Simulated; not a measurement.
# TiRh: one cell under several functionals, part 2 of 2

Aim: hold the geometry of TiRh and change the functional (LDA, PBEsol, r²SCAN), with LAPW and PAW, to see how pressure and electronic structure move. Some runs scale the volume too.

Several functionals; a database cell (COD).

## 10. r²SCAN, LAPW

Contents of input.yaml:

```yaml
crystal:
  lattice:
    - [2.988, 0.0, 0.0]
    - [0.0, 2.988, 0.0]
    - [0.0, 0.0, 3.35]
  atoms:
    - { symbol: Ti, position: [0.5, 0.5, 0.5] }
    - { symbol: Rh, position: [0.0, 0.0, 0.0] }
kpoints:
  mp_grid: { grid: [14, 14, 12] }
  band_path:
    path:
      - [0.0, 0.0, 0.0]
      - [0.0, 0.5, 0.0]
      - [0.5, 0.5, 0.0]
      - [0.0, 0.0, 0.0]
      - [0.0, 0.0, 0.5]
      - [0.0, 0.5, 0.5]
      - [0.5, 0.5, 0.5]
      - [0.0, 0.0, 0.5]
      - [0.0, 0.5, 0.0]
    npoints: 5
scf:
  occupations: { method: fermi_dirac, width: 0.05 }
hamiltonian:
  xc: r2scan
  pseudopotentials: { kind: all_electron, lapw: { basis_error: 0.00025 } }
output:
  forces: true
  stress: true
  eigenvalues: true
```

What it wrote, cut to the lines that bear on the results:

```text
LAPW: plane waves up to 8.932 Å⁻¹, error target 2.5e-4 eV per atom; small_component_spin mean_spin; Ti in spheres of 1.324 Å, 12 of its electrons in bands, Dirac shells []; Rh in spheres of 1.372 Å, 27 of its electrons in bands, Dirac shells []
[...]
Pseudopotentials: kind: all_electron
Pseudopotential: Ti, LAPW, valence charge 12, Koelling and Harmon's equation, gaussian nucleus
Pseudopotential: Rh, LAPW, valence charge 27, Koelling and Harmon's equation, gaussian nucleus
Functional definition: r2SCAN
[...]
Crystal: 2 atoms, lattice volume = 29.909 Å³
Basis set: ecut = 303.98694230248066 eV, 381 PW (Γ), exchange–correlation at level 3
Bands: 24, of which v1, the nominal top of the filled ones, is band 20 counted from 1 (19 counted from 0)
Symmetry: 16 space group operations
Space group: P4/mmm (ITA 123), of the structure as read, at distance tolerance 3.1e-5 Å
k-points: 252 of 2352
[...]
the basis was enlarged: its passes take 6.6 MiB over the memory plan, 1 of 1 planned eigensolver slots
[...]
SCF iter  11: F=-153446.111396 eV  HF=-153446.111396 eV  |F-HF|=2.13e-8  |Δ(HF+E_count)|=   1.15e-8  Δρ=5.26e-6  dr2=1.40e-8  dr2_τ=1.35e-8  ethr=1.05e-9  ⟨swp⟩=2.0  Hψ=18228  notcnv=0
[...]
NSCF: frozen V_eff on 41 k-points
SCF converged after 11 iterations
Free energy (F): -153446.111396 eV
[...]
E sigma→0 (E₀):  -153446.100352 eV
Entropy (-TS):   -0.022089 eV (-11.045 meV/atom)
Fermi energy:    19.723811 eV
[...]
--- Forces (eV/Å), atoms counted from 1 ---
  atom   1  Ti    -0.00000000     0.00000000     0.00000000
  atom   2  Rh    -0.00000000    -0.00000000     0.00000000
[...]
--- Stress (GPa, compression-positive) ---
       -3.538610       0.000000       0.000000
        0.000000      -3.538610       0.000000
        0.000000       0.000000      -2.148134
  P = ⅓ Tr σ = -3.0751 GPa (-30.751 kbar)
--- Band table (eV; the first three rows and the last of 252) ---
[... band rows left out ...]
[...]
```

Run time: 3.2 min. Hardware: 1 thread, shared host.

In short: pressure -3.08 GPa; no gap.

## 11. r²SCAN, PAW

input.yaml, as its differences from that of step 10:

```diff
@@ -26,3 +26,3 @@
   xc: r2scan
-  pseudopotentials: { kind: all_electron, lapw: { basis_error: 0.00025 } }
+  pseudopotentials: { kind: paw }
 output:
@@ -31 +31,2 @@
   eigenvalues: true
+  efg: { contact_densities: true }
```

What it wrote, cut to the lines that bear on the results:

```text
Rh: output.efg is read without spin–orbit coupling, which moves field gradients at and beside such atoms by some per cent and up to a factor of two; PAW files take it under magnetization.noncollinear and magnetization.spin_orbit
[...]
[... 1 set-up line as earlier in the session ...]
Pseudopotential: Ti, paw, valence charge 12, recommended cutoff 500 eV (meta_gga)
Pseudopotential: Rh, paw, valence charge 17, recommended cutoff 500 eV (meta_gga)
[... 1 set-up line as earlier in the session ...]
[...]
Crystal: 2 atoms, lattice volume = 29.909 Å³
Basis set: ecut = 500 eV, 757 PW (Γ), exchange–correlation on 96×96×100 points (64 copies of the dense FFT grid, shifted against one another)
Bands: 19, of which v1, the nominal top of the filled ones, is band 15 counted from 1 (14 counted from 0)
[... 2 set-up lines as earlier in the session ...]
[...]
  atom   1  Ti     0.00000000     0.00000000     0.00000000
  atom   2  Rh    -0.00000000     0.00000000     0.00000000
[...]
--- Stress (GPa, compression-positive) ---
       -3.553015       0.000000       0.000000
        0.000000      -3.553015       0.000000
        0.000000       0.000000      -2.146640
  P = ⅓ Tr σ = -3.0842 GPa (-30.842 kbar)
--- PAW observables at the nuclei: V_zz in 10²¹ V/m², potentials from the cell's mean, atoms counted from 1 ---
  atom   1  Ti V_zz =    -0.364303   η = 0.0000   by run symmetry: allowed
            electrostatic potential = -2535.611006 V   contact ρ = 56727.975147 e/Å³
  atom   2  Rh V_zz =    +2.100255   η = 0.0000   by run symmetry: allowed
            electrostatic potential = -7024.385664 V   contact ρ = 789362.590465 e/Å³
--- Band table (eV; the first three rows and the last of 252) ---
  k-point 0: bands = ["-62.7307", "-41.5070", "-29.7932", "-29.7667", "-29.7667", "-16.6311", "-16.5314", "-16.5314", "10.5871", "12.9933", "13.1460", "15.8585", "15.8585", "16.5378", "18.8349", "19.7783", "21.0746", "21.1394", "21.1394"]
[...]
```

It took 56 s on 1 thread, shared host.

This run gives: pressure -3.08 GPa; no gap; Vzz Ti1 -0.36 (η = 0.00), Rh2 2.10 (η = 0.00) (10²¹ V/m²).

## 12. r²SCAN, LAPW, volume × 0.96

Contents of input.yaml:

```yaml
crystal:
  lattice:
    - [2.9476166712, 0.0, 0.0]
    - [0.0, 2.9476166712, 0.0]
    - [0.0, 0.0, 3.3047241796]
  atoms:
    - { symbol: Ti, position: [0.5, 0.5, 0.5] }
    - { symbol: Rh, position: [0.0, 0.0, 0.0] }
kpoints:
  mp_grid: { grid: [14, 14, 12] }
scf:
  occupations: { method: fermi_dirac, width: 0.05 }
hamiltonian:
  xc: r2scan
  pseudopotentials: { kind: all_electron, lapw: { basis_error: 0.00025 } }
output:
  forces: true
  stress: true
  eigenvalues: true
```

What it wrote, cut to the lines that bear on the results:

```text
LAPW: plane waves up to 9.062 Å⁻¹, error target 2.5e-4 eV per atom; small_component_spin mean_spin; Ti in spheres of 1.306 Å, 18 of its electrons in bands, Dirac shells []; Rh in spheres of 1.354 Å, 27 of its electrons in bands, Dirac shells []
[...]
[... 1 set-up line as earlier in the session ...]
Pseudopotential: Ti, LAPW, valence charge 18, Koelling and Harmon's equation, gaussian nucleus
[... 2 set-up lines as earlier in the session ...]
[...]
Crystal: 2 atoms, lattice volume = 28.713 Å³
Basis set: ecut = 312.86903928166817 eV, 381 PW (Γ), exchange–correlation at level 3
Bands: 27, of which v1, the nominal top of the filled ones, is band 23 counted from 1 (22 counted from 0)
[... 2 set-up lines as earlier in the session ...]
k-points: 252 of 2352
[...]
the basis was enlarged: its passes take 6.8 MiB over the memory plan, 1 of 1 planned eigensolver slots
[...]
SCF iter  11: F=-153446.103634 eV  HF=-153446.103634 eV  |F-HF|=1.78e-9  |Δ(HF+E_count)|=   7.56e-8  Δρ=3.71e-6  dr2=4.55e-9  dr2_τ=7.82e-10  ethr=1.25e-9  ⟨swp⟩=2.0  Hψ=20733  notcnv=0
[...]
SCF converged after 11 iterations
Free energy (F): -153446.103634 eV
[...]
E sigma→0 (E₀):  -153446.093114 eV
Entropy (-TS):   -0.021041 eV (-10.521 meV/atom)
Fermi energy:    20.715194 eV
[...]
--- Forces (eV/Å), atoms counted from 1 ---
  atom   1  Ti     0.00000000     0.00000000     0.00000000
  atom   2  Rh    -0.00000000     0.00000000     0.00000000
[...]
--- Stress (GPa, compression-positive) ---
        4.865951       0.000000       0.000000
        0.000000       4.865951       0.000000
        0.000000       0.000000       6.660060
  P = ⅓ Tr σ = 5.4640 GPa (54.640 kbar)
--- Band table (eV; the first three rows and the last of 252) ---
[...]
```

Run time: 3.6 min. Hardware: 1 thread, shared host.

This run gives: pressure 5.46 GPa; no gap.

## 13. r²SCAN, PAW, volume × 0.96

input.yaml, as its differences from that of step 12:

```diff
@@ -14,3 +14,3 @@
   xc: r2scan
-  pseudopotentials: { kind: all_electron, lapw: { basis_error: 0.00025 } }
+  pseudopotentials: { kind: paw }
 output:
@@ -19 +19,2 @@
   eigenvalues: true
+  efg: { contact_densities: true }
```

What it wrote, cut to the lines that bear on the results:

```text
Rh: output.efg is read without spin–orbit coupling, which moves field gradients at and beside such atoms by some per cent and up to a factor of two; PAW files take it under magnetization.noncollinear and magnetization.spin_orbit
[...]
[... 4 set-up lines as earlier in the session ...]
[...]
Crystal: 2 atoms, lattice volume = 28.713 Å³
Basis set: ecut = 500 eV, 717 PW (Γ), exchange–correlation on 96×96×100 points (64 copies of the dense FFT grid, shifted against one another)
Bands: 19, of which v1, the nominal top of the filled ones, is band 15 counted from 1 (14 counted from 0)
[... 2 set-up lines as earlier in the session ...]
[...]
  atom   1  Ti     0.00000000     0.00000000     0.00000000
  atom   2  Rh     0.00000000     0.00000000     0.00000000
[...]
--- Stress (GPa, compression-positive) ---
        4.850691       0.000000       0.000000
        0.000000       4.850691       0.000000
        0.000000       0.000000       6.663279
  P = ⅓ Tr σ = 5.4549 GPa (54.549 kbar)
--- PAW observables at the nuclei: V_zz in 10²¹ V/m², potentials from the cell's mean, atoms counted from 1 ---
  atom   1  Ti V_zz =    -0.464933   η = 0.0000   by run symmetry: allowed
            electrostatic potential = -2536.761324 V   contact ρ = 56728.516765 e/Å³
  atom   2  Rh V_zz =    +2.629185   η = 0.0000   by run symmetry: allowed
            electrostatic potential = -7025.330216 V   contact ρ = 789366.703939 e/Å³
--- Band table (eV; the first three rows and the last of 252) ---
  k-point 0: bands = ["-61.9036", "-40.4923", "-28.9743", "-28.9363", "-28.9363", "-15.6225", "-15.5078", "-15.5078", "11.3324", "13.6086", "13.7704", "16.6605", "16.6605", "17.3845", "19.7774", "20.7812", "22.1658", "22.2379", "22.2379"]
[...]
```

Run time: 45 s. Hardware: 1 thread, shared host.

In short: pressure 5.45 GPa; no gap; Vzz Ti1 -0.46 (η = 0.00), Rh2 2.63 (η = 0.00) (10²¹ V/m²).

## 14. Comparison

```
                        run  pressure (GPa)  Vzz Ti1 (10²¹ V/m²)  Vzz Rh2 (10²¹ V/m²)  SCF cycles, all passes
                  LDA, LAPW          -11.96                    –                    –                      12
                   LDA, PAW          -11.98                -0.42                 1.79                       6
   LDA, LAPW, volume × 1.04          -17.99                    –                    –                      12
    LDA, PAW, volume × 1.04          -18.00                -0.34                 1.50                       6
               PBEsol, LAPW           -6.76                    –                    –                      12
                PBEsol, PAW           -6.75                -0.41                 1.85                       6
PBEsol, LAPW, volume × 1.04          -13.15                    –                    –                      12
 PBEsol, PAW, volume × 1.04          -13.14                -0.33                 1.54                       6
               r²SCAN, LAPW           -3.08                    –                    –                      11
                r²SCAN, PAW           -3.08                -0.36                 2.10                       7
r²SCAN, LAPW, volume × 0.96            5.46                    –                    –                      11
 r²SCAN, PAW, volume × 0.96            5.45                -0.46                 2.63                       7
```

## 15. Results

This closing draws on all 2 parts.

| quantity | value |
| --- | --- |
| pressure, LDA (LAPW) | -11.96 GPa |
| pressure, PBEsol (LAPW) | -6.76 GPa |
| pressure, r²SCAN (LAPW) | -3.08 GPa |
| pressure, LDA, LAPW, volume × 1.04 | -17.99 GPa |
| pressure, PBEsol, LAPW, volume × 1.04 | -13.15 GPa |
| pressure, r²SCAN, LAPW, volume × 0.96 | 5.46 GPa |

In words: At the same cell the pressure rises in the order LDA (-12.0 GPa) < PBEsol (-6.8 GPa) < r²SCAN (-3.1 GPa) (LAPW): the lower it is, the smaller the cell that the functional wants. A straight line through the two r²SCAN volumes puts zero pressure near 14.74 Å³/atom. Over the pairs set side by side here (LDA, LDA, PBEsol, PBEsol, r²SCAN, r²SCAN), PAW stays within 0.02 GPa of LAPW.
